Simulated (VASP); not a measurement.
Set up this calculation in VASP 6.6.1, as the native input.

```yaml
Task: relaxation of shape and atoms at fixed volume
Functional: PBE
Dispersion: D3(BJ)
Potentials_or_basis: VASP PAW PBE potentials, release 64 (Te, Pd)
Cutoff: 600 eV
k_mesh: 12 × 12 × 7
Occupations: methfessel-paxton, width 0.1 eV
Spin: no spin polarisation
Further_INCAR_settings: ALGO = Normal; EDIFF = 1e-07; IBRION = 2; EDIFFG = -0.01; NSW = 40; ISIF = 4
```

The structure of Te2Pd (Merenskyite) lies in POSCAR:

```
Te2Pd                                   
1.0
    4.0745429627      0.0000000000      0.0000000000
   -2.0372714813      3.5286577145     -0.0000000000
   -0.0000000000     -0.0000000000      5.0681667131
  Te              Pd            
     2     1
Direct
     0.3333333332999970    0.6666666667000030    0.2724303605802231
     0.6666666667000030    0.3333333332999970    0.7275696394197768
     0.0000000000000000    0.0000000000000000    0.0000000000000000
```

The cell isn't the ideal one: a relaxed cell with its volume scaled by 1.02.

The input as run:

INCAR

```
ALGO = Normal
EDIFF = 1E-7
EDIFFG = -0.01
ENCUT = 600
GGA = PE
IBRION = 2
ISIF = 4
ISMEAR = 1
IVDW = 12
LASPH = T
LCHARG = F
LREAL = F
LWAVE = F
NELM = 80
NSW = 40
PREC = Accurate
SIGMA = 0.1
```

KPOINTS

```
k-points
0
Gamma
  12 12 7
```

Potentials or basis: VASP PAW PBE potentials, release 64 (Te, Pd).

Launch:

```sh
$ cat potpaw_PBE.64/Te/POTCAR potpaw_PBE.64/Pd/POTCAR > POTCAR
$ mpirun -np 1 vasp_std > vasp.out
```

Results of the run:

```json
{
  "Energy gained by relaxing": "0.7 meV/atom",
  "Ionic steps": "4",
  "Pressure after relaxing": "-1.3 GPa",
  "Band gap on the k mesh": "none (metal or under the smearing width)",
  "Dispersion energy per atom": "-0.534 eV"
}
```

Caveat: pairwise dispersion overbinds metals, which lowers pressure and volume.

Wall time 4.4 min on 1 thread of Intel(R) Xeon(R) 6975P-C (Granite Rapids), with other jobs on the host, peak memory 0.35 GiB.
